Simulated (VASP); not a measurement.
Runs of VASP 6.6.1 on CaCl2. The structure is tetragonal, space group P4_2/mnm (No. 136). Conventional cell: a = 6.405 Å, b = 6.405 Å, c = 4.184 Å, α = 90.00°, β = 90.00°, γ = 90.00°. Ca (site symmetry mmm) is surrounded by 6 Cl at 2.75 Å. Cl (site symmetry m2m) is surrounded by 3 Ca at 2.75 Å. The cell comes from a database or a generator and needn't be the stable form of this composition.

```tsv
level	gap on the mesh (eV)	pressure (GPa)	relaxed volume (Å³/atom)	largest force (eV/Å)
vdW-DF-cx	5.37	-0.1	28.21	0.01
vdW-DF	5.38	0.0	29.94	-
optB88-vdW	5.28	0.0	28.22	-
rev-vdW-DF2	(c)	0.0	(a)	0.01
BEEF-vdW	5.46	0.0	(b)	-
```

Alike in all rows: task relaxation of cell and atoms; potentials or basis VASP PAW PBE potentials, release 64 (Ca_sv, Cl); no spin polarisation; cell relaxed; k mesh 4 × 4 × 7; cutoff (eV) 600; smearing fermi-dirac 0.05 eV.

Question: Estimate the missing entries.

Answer: (a) 28.23; (b) 29.85; (c) 5.26.

Caveats: the PAW data sets were made with another functional, which shifts forces and pressure a little; an odd mesh through Γ misses points on the zone boundary, where band edges often lie.

Runs at the PBE level aren't shown here.

Wall-clock times with 6 atoms in the input: vdW-DF-cx cell relaxation, 8 min; optB88-vdW cell relaxation, 16 min; rev-vdW-DF2 cell relaxation, 19 min; BEEF-vdW cell relaxation, 24 min; vdW-DF cell relaxation, 41 min. They ran on one MPI rank of Intel Xeon Platinum 8259CL (Skylake/Cascade Lake). This isn't a like-for-like benchmark. The hosts were shared with other jobs.
